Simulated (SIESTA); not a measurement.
# SrHI under changes of volume

One of the cells (27.445 Å³/atom); the others are scaled copies at fixed shape and fractional positions:

```xyz
6
Lattice="4.3999 0.0000 0.0000 0.0000 4.3999 0.0000 0.0000 0.0000 8.5060" Properties=species:S:1:pos:R:3 pbc="T T T"
I     2.2000    0.0000    2.5518
I     0.0000    2.2000    5.9542
Sr    2.2000    0.0000    6.8048
Sr    0.0000    2.2000    1.7012
H     2.2000    2.2000    0.0000
H     0.0000    0.0000    0.0000
```

| Quantity | Value |
| --- | --- |
| Program | SIESTA 5.4.2 |
| Functional | PBE |
| Potentials or basis | PseudoDojo 0.4 standard (PBE files) |
| Basis | DZP (energy shift 0.003 Ry; two zetas on semicore shells; d shell added on Sr) |
| Grid cutoff | 500 Ry |
| Energy shift | 0.003 Ry |
| k mesh | 6 × 6 × 3 |
| Occupations | fermi-dirac, width 0.05 eV |
| Spin | no spin polarisation |

| volume (Å³/atom) | energy over the lowest point (meV/atom) | pressure (GPa) | gap on the mesh (eV) | largest force (eV/Å) |
| --- | --- | --- | --- | --- |
| 25.293 | ? | ? | ? | ? |
| 25.831 | 21.45 | 3.1 | 2.20 | 1.933 |
| 26.369 | 12.56 | 2.3 | 2.25 | 1.898 |
| 27.445 | 2.14 | 0.9 | 2.30 | 1.839 |
| 27.983 | 0.13 | 0.3 | 2.32 | 1.812 |
| 28.522 | 0.00 | -0.2 | 2.35 | 1.788 |

Q: What does the run at 25.293 Å³/atom give?

A: Energy over the lowest point 33.16 meV/atom; pressure 3.9 GPa; gap on the mesh 2.15 eV; largest force 1.969 eV/Å.

Worked out: A Birch-Murnaghan fit of order 3 (a polynomial in V^(-2/3)) to the other rows has its minimum at 28.29 Å³/atom with B0 = V·E''(V) = 28 GPa and B' = 4.3 at fixed shape and positions, which overstates the stiffness. It gives 33.14 meV/atom at 25.293 Å³/atom, against the run's 33.16, and -dE/dV = 3.9 GPa, against 3.9. A parabola through the other rows of the gap, of slope 2.09 eV per unit of ln V there, extrapolates to 2.16 eV, against the run's 2.15.

Energies are extrapolated to zero smearing.

Caveats: spin-orbit coupling is left out, which moves the levels of the heavy elements; an odd mesh through Γ misses points on the zone boundary, where band edges often lie; the basis of atomic orbitals isn't converged, which shifts pressures, moduli and gaps; forces of over 1 eV/Å show positions far from the minimum, so gaps and moduli don't describe the material at rest.

Cost: 6 timed runs behind this (PBE single point; inputs of 6 atoms) took 35 to 42 s of wall time each (median 39 s), on one thread of Arm Neoverse V2. Launch command of the longest: `siesta < SrHI.fdf > SrHI.out 2>&1`. The hosts were shared with other jobs, which can slow a run.
